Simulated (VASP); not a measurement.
# H4CN2O (P-42_1m) in VASP: further runs

Aim: see how the results for H4CN2O move with the level of theory and the settings. Levels: PBE, r2SCAN. Tasks: electric field gradients.

All numbers are computed with VASP 6.6.1; they aren't measurements. Logs are shortened: lines on timing, memory, paths and dates and some standing lists are left out, and cuts for length are marked.

### Step 1. Starting point

It takes space group P-42_1m (No. 113, tetragonal). The conventional cell has a = 5.578 Å, b = 5.578 Å, c = 4.686 Å, α = 90.00°, β = 90.00°, γ = 90.00°. H (site symmetry m) is surrounded by 1 N at 1.00 Å. Around H (site symmetry m) lie 1 N at 1.00 Å. Around C (site symmetry 2mm) lie 1 O at 1.26 Å and 2 N at 1.34 Å. N (site symmetry m) has 2 H at 1.00 Å as nearest neighbours. O (site symmetry 2mm) has 1 C at 1.26 Å as nearest neighbours.

### Step 2. Electric field gradients, PBE

Input file INCAR:

```
PREC = Accurate
ENCUT = 520
EDIFF = 1E-8
ISMEAR = -1
SIGMA = 0.02
LREAL = Auto
LASPH = T
NELM = 100
ALGO = Normal
ISIF = 2
LWAVE = F
LCHARG = F
GGA = PE
LEFG = T
NBANDS = 38
```

Input file KPOINTS:

```
regular mesh
0
Gamma
  4 4 5
```

Input file POSCAR:

```
H4CN2O
1.0
    5.5780000000      0.0000000000      0.0000000000
    0.0000000000      5.5780000000      0.0000000000
    0.0000000000      0.0000000000      4.6860000000
H C N O
8 2 4 2
Direct
    0.2547000000      0.7547000000      0.2851000000
    0.7547000000      0.7453000000      0.7149000000
    0.7453000000      0.2453000000      0.2851000000
    0.2453000000      0.2547000000      0.7149000000
    0.1431000000      0.6431000000      0.9644000000
    0.6431000000      0.8569000000      0.0356000000
    0.8569000000      0.3569000000      0.9644000000
    0.3569000000      0.1431000000      0.0356000000
    0.0000000000      0.5000000000      0.3282500000
    0.5000000000      0.0000000000      0.6717500000
    0.1447600000      0.6447600000      0.1785300000
    0.6447600000      0.8552400000      0.8214700000
    0.8552400000      0.3552400000      0.1785300000
    0.3552400000      0.1447600000      0.8214700000
    0.0000000000      0.5000000000      0.5962700000
    0.5000000000      0.0000000000      0.4037300000
```

Potentials or basis: VASP PAW PBE potentials, release 64 (H, C, N, O).

The run is started by

```bash
$ cat potpaw_PBE.64/H/POTCAR potpaw_PBE.64/C/POTCAR potpaw_PBE.64/N/POTCAR potpaw_PBE.64/O/POTCAR > POTCAR
$ mpirun -np 1 vasp_std > vasp.out
```

OUTCAR:

```text
PREC = Accurate
   ENCUT = 520
   EDIFF = 1E-8
   ISMEAR = -1
   LREAL = Auto
   LASPH = T
   NELM = 100
   ISIF = 2
   GGA = PE

 ion  position               nearest neighbor table
   1  0.255  0.755  0.285-  11 1.00
   2  0.755  0.745  0.715-  12 1.00
   3  0.745  0.245  0.285-  13 1.00
   4  0.245  0.255  0.715-  14 1.00
   5  0.143  0.643  0.964-  11 1.00
   6  0.643  0.857  0.036-  12 1.00
   7  0.857  0.357  0.964-  13 1.00
   8  0.357  0.143  0.036-  14 1.00
   9  0.000  0.500  0.328-  15 1.26  13 1.34  11 1.34
  10  0.500  0.000  0.672-  16 1.26  14 1.34  12 1.34
  11  0.145  0.645  0.179-   1 1.00   5 1.00   9 1.34
  12  0.645  0.855  0.821-   2 1.00   6 1.00  10 1.34
  13  0.855  0.355  0.179-   3 1.00   7 1.00   9 1.34
  14  0.355  0.145  0.821-   4 1.00   8 1.00  10 1.34
  15  0.000  0.500  0.596-   9 1.26
  16  0.500  0.000  0.404-  10 1.26

  LATTYP: Found a simple tetragonal cell.
 ALAT       =     5.5780000000
 C/A-ratio  =     0.8400860523

  Lattice vectors:

 A1 = (   5.5780000000,   0.0000000000,   0.0000000000)
 A2 = (   0.0000000000,   5.5780000000,   0.0000000000)
 A3 = (   0.0000000000,   0.0000000000,   4.6860000000)

Analysis of symmetry for initial positions (statically):
=====================================================================
 Subroutine PRICEL returns:
 Original cell was already a primitive cell.

 Routine SETGRP: Setting up the symmetry group for a
 simple tetragonal supercell.

 Subroutine GETGRP returns: Found  8 space group operations
 (whereof  4 operations were pure point group operations)
 out of a pool of 16 trial point group operations.

The static configuration has the point symmetry S_4 .
 The point group associated with its full space group is D_2d.

Analysis of symmetry for dynamics (positions and initial velocities):
=====================================================================
 Subroutine PRICEL returns:
 Original cell was already a primitive cell.

 Routine SETGRP: Setting up the symmetry group for a
 simple tetragonal supercell.

 Subroutine GETGRP returns: Found  8 space group operations
 (whereof  4 operations were pure point group operations)
 out of a pool of 16 trial point group operations.

The dynamic configuration has the point symmetry S_4 .
 The point group associated with its full space group is D_2d.

 Subroutine INISYM returns: Found  8 space group operations
 (whereof  4 operations are pure point group operations),
 and found     1 'primitive' translations

----------------------------------------------------------------------------------------

                                     Primitive cell

  volume of cell :     145.8006

  direct lattice vectors                    reciprocal lattice vectors
     5.578000000  0.000000000  0.000000000     0.179275726  0.000000000  0.000000000
     0.000000000  5.578000000  0.000000000     0.000000000  0.179275726  0.000000000
     0.000000000  0.000000000  4.686000000     0.000000000  0.000000000  0.213401622

  length of vectors
     5.578000000  5.578000000  4.686000000     0.179275726  0.179275726  0.213401622

  position of ions in fractional coordinates (direct lattice)
     0.254700000  0.754700000  0.285100000
     0.754700000  0.745300000  0.714900000
     0.745300000  0.245300000  0.285100000
     0.245300000  0.254700000  0.714900000
     0.143100000  0.643100000  0.964400000
     0.643100000  0.856900000  0.035600000
[... 8 lines left out ...]
     0.000000000  0.500000000  0.596270000
     0.500000000  0.000000000  0.403730000

  ion indices of the primitive-cell ions
   primitive index   ion index
                 1           1
                 2           2
                 3           3
                 4           4
                 5           5
                 6           6
[... 8 lines left out ...]
                15          15
                16          16

----------------------------------------------------------------------------------------
[... 70 lines left out ...]
   ISYM   =      2    0-nonsym 1-usesym 2-fastsym
   POTIM  = 0.5000    time-step for ionic-motion
   TEBEG  =    0.0;   TEEND  =   0.0 temperature during run
   PSTRESS=    0.0 pullay stress
   NELECT =      48.0000    total number of electrons
   NUPDOWN=      -1.0000    fix difference up-down
   EMIN   =  10.00;   EMAX   =-10.00  energy-range for DOS
   EFERMI =   0.00;   METHOD = LEGACY
   ISMEAR =    -1;   SIGMA  =   0.02  broadening in eV -4-tet -1-fermi 0-gaus
   EFERMI_NEDOS =   21; number of points for ismear=-14 and -15
   IALGO  =     38    algorithm
   IMIX   =      4    mixing-type and parameters
     AMIX     =   0.40;   BMIX     =  1.00
     AMIX_MAG =   1.60;   BMIX_MAG =  1.00
  volume/ion in A,a.u.               =       9.11        61.49
  Fermi-wavevector in a.u.,A,eV,Ry     =   1.130409  2.136163 17.385847  1.277824
  Thomas-Fermi vector in A             =   2.267105
   LORBIT       =      0    0 simple, 1 ext, 2 COOP (PROOUT), +10 PAW based schemes
   GGA     = PE    functional components
   LHFCALC =     F    Hartree Fock is set to
   AEXX    =    0.0000 exact exchange contribution
   IVDW    =     0    specifies the selected vdW correction
   LEPSILON=     F    determine dielectric tensor
   LRPA    =     F    only Hartree local field effects (RPA)
 non-spin polarized calculation
  energy-cutoff  :      520.00
  volume of cell :      145.80
 maximum number of plane-waves:      3957
 NGX is ok and might be reduce to    42
   NGX = 21   NGY = 21   NGZ = 17

 number of electron      47.9999985 magnetization

 Free energy of the ion-electron system (eV)
  ---------------------------------------------------
  ext. energy  EPLUGINS =         0.00000000
  ---------------------------------------------------
  free energy    TOTEN  =       -97.27171379 eV

  energy without entropy =      -97.27171379  energy(sigma->0) =      -97.27171379

 E-fermi :  -0.7155     XC(G=0):  -7.9064

 val. band max:       -1.1770024642   @ k =   0.0000   0.0000   0.0000
 cond. band min:       4.0006620915   @ k =   0.0000   0.0000   0.0000
 fundamental gap:      5.1776645557
 Fermi energy:        -0.7154683102

 k-point     1 :       0.0000    0.0000    0.0000
  band No.  band energies     occupation
      1     -21.7704      2.00000
      2     -21.5862      2.00000
      3     -18.2155      2.00000
      4     -18.1822      2.00000
      5     -17.1446      2.00000
      6     -17.1446      2.00000
[... 691 lines left out ...]
     35      10.6271      0.00000
     36      10.6271      0.00000
 [bands above 36 left out]

------------------------ aborting loop because EDIFF is reached ----------------------------------------

  FORCE on cell =-STRESS in cart. coord.  units (eV):
  Direction    XX          YY          ZZ          XY          YZ          ZX
  --------------------------------------------------------------------------------------
  -------------------------------------------------------------------------------------
  Total        3.5166886      3.5166886      7.4815535      0.0000000      0.0000000      0.0000000
  in kB       38.6442770     38.6442770     82.2134860      0.0000000      0.0000000      0.0000000
  external PRESSURE =      53.1673467 kB  Pullay stress =       0.0000000 kB

 VOLUME and BASIS-vectors are now :
 -----------------------------------------------------------------------------
  energy-cutoff  :      520.00
  volume of cell :      145.80
      direct lattice vectors                 reciprocal lattice vectors
     5.578000000  0.000000000  0.000000000     0.179275726  0.000000000  0.000000000
     0.000000000  5.578000000  0.000000000     0.000000000  0.179275726  0.000000000
     0.000000000  0.000000000  4.686000000     0.000000000  0.000000000  0.213401622

 POSITION                                       TOTAL-FORCE (eV/Angst)
 -----------------------------------------------------------------------------------
      1.42072      4.20972      1.33598         0.539547      0.539547      0.259807
      4.20972      4.15728      3.35002         0.539547     -0.539547     -0.259807
      4.15728      1.36828      1.33598        -0.539547     -0.539547      0.259807
      1.36828      1.42072      3.35002        -0.539547      0.539547     -0.259807
      0.79821      3.58721      4.51918         0.027597      0.027597     -0.638254
      3.58721      4.77979      0.16682         0.027597     -0.027597      0.638254
[... 8 lines left out ...]
      0.00000      2.78900      2.79412         0.000000     -0.000000      1.259886
      2.78900      0.00000      1.89188         0.000000     -0.000000     -1.259886
 -----------------------------------------------------------------------------------
    total drift:                                0.000000      0.000000      0.000000

  FREE ENERGIE OF THE ION-ELECTRON SYSTEM (eV)
  ---------------------------------------------------
  free  energy   TOTEN  =       -97.2717137923 eV

  energy  without entropy=      -97.2717137923  energy(sigma->0) =      -97.27171379

 Electric field gradients (V/A^2)
---------------------------------------------------------------------
 ion       V_xx      V_yy      V_zz      V_xy      V_xz      V_yz
---------------------------------------------------------------------
   1       1.013     1.013    -2.025    22.945    16.308    16.308
   2       1.013     1.013    -2.025   -22.945   -16.308    16.308
   3       1.013     1.013    -2.025    22.945   -16.308   -16.308
   4       1.013     1.013    -2.025   -22.945    16.308   -16.308
   5     -18.449   -18.449    36.897     3.160    -0.071    -0.071
   6     -18.449   -18.449    36.897    -3.160     0.071    -0.071
[... 8 lines left out ...]
  15     -59.134   -59.134   118.268   -62.875     0.000    -0.000
  16     -59.134   -59.134   118.268    62.875    -0.000     0.000
---------------------------------------------------------------------

 Electric field gradients after diagonalization (V/A^2)
 (convention: |V_zz| > |V_xx| > |V_yy|)
----------------------------------------------------------------------
 ion       V_xx      V_yy      V_zz     asymmetry (V_yy - V_xx)/ V_zz
----------------------------------------------------------------------
   1     -21.933   -15.504    37.436       0.172
   2     -21.933   -15.504    37.436       0.172
   3     -21.933   -15.504    37.436       0.172
   4     -21.933   -15.504    37.436       0.172
   5     -21.609   -15.289    36.897       0.171
   6     -21.609   -15.289    36.897       0.171
[... 8 lines left out ...]
  15     118.268     3.741  -122.009       0.939
  16     118.268     3.741  -122.009       0.939
----------------------------------------------------------------------

           NMR quadrupolar parameters

 Cq : quadrupolar parameter    Cq=e*Q*V_zz/h
 eta: asymmetry parameters     (V_yy - V_xx)/ V_zz
 Q  : nuclear electric quadrupole moment in mb (millibarn)
----------------------------------------------------------------------
 ion       Cq(MHz)       eta       Q (mb)
----------------------------------------------------------------------
   1       0.091       0.172       1.000
   2       0.091       0.172       1.000
   3       0.091       0.172       1.000
   4       0.091       0.172       1.000
   5       0.089       0.171       1.000
   6       0.089       0.171       1.000
[... 8 lines left out ...]
  15      -0.295       0.939       1.000
  16      -0.295       0.939       1.000
----------------------------------------------------------------------
```

Run time: 90 s. Hardware: 1 thread of Intel Xeon 6975P-C (Granite Rapids), shared host; peak memory 0.26 GiB.

Results:

```yaml
Free_energy: -97.2717 eV
Pressure: 5.3 GPa
Largest_force: 1.260 eV/Å
Band_gap_on_the_k_mesh: 5.18 eV, direct
```

Forces on the atoms (eV/Å):
```
H    0.540  0.540  0.260
H    0.540 -0.540 -0.260
H   -0.540 -0.540  0.260
H   -0.540  0.540 -0.260
H    0.028  0.028 -0.638
H    0.028 -0.028  0.638
H   -0.028 -0.028 -0.638
H   -0.028  0.028  0.638
C    0.000  0.000 -0.720
C    0.000  0.000  0.720
N   -0.097 -0.097  0.097
N   -0.097  0.097 -0.097
N    0.097  0.097  0.097
N    0.097 -0.097 -0.097
O    0.000  0.000  1.260
O    0.000  0.000 -1.260
```

Electric field gradients, principal values (V/Å²):
| atom | Vxx | Vyy | Vzz |
| --- | --- | --- | --- |
| 1 H | -15.504 | -21.933 | 37.436 |
| 2 H | -15.504 | -21.933 | 37.436 |
| 3 H | -15.504 | -21.933 | 37.436 |
| 4 H | -15.504 | -21.933 | 37.436 |
| 5 H | -15.289 | -21.609 | 36.897 |
| 6 H | -15.289 | -21.609 | 36.897 |
| 7 H | -15.289 | -21.609 | 36.897 |
| 8 H | -15.289 | -21.609 | 36.897 |
| 9 C | -16.075 | -18.730 | 34.805 |
| 10 C | -16.075 | -18.730 | 34.805 |
| 11 N | 26.483 | 48.157 | -74.639 |
| 12 N | 26.483 | 48.157 | -74.639 |
| 13 N | 26.483 | 48.157 | -74.639 |
| 14 N | 26.483 | 48.157 | -74.639 |
| 15 O | 3.741 | 118.268 | -122.009 |
| 16 O | 3.741 | 118.268 | -122.009 |

Caveat: the standard files for N, O and F lose accuracy on very short bonds; an odd mesh through Γ misses points on the zone boundary, where band edges often lie; forces of over 1 eV/Å show positions far from the minimum, so gaps and moduli don't describe the material at rest.

(Part 1 of 2 ends here.)
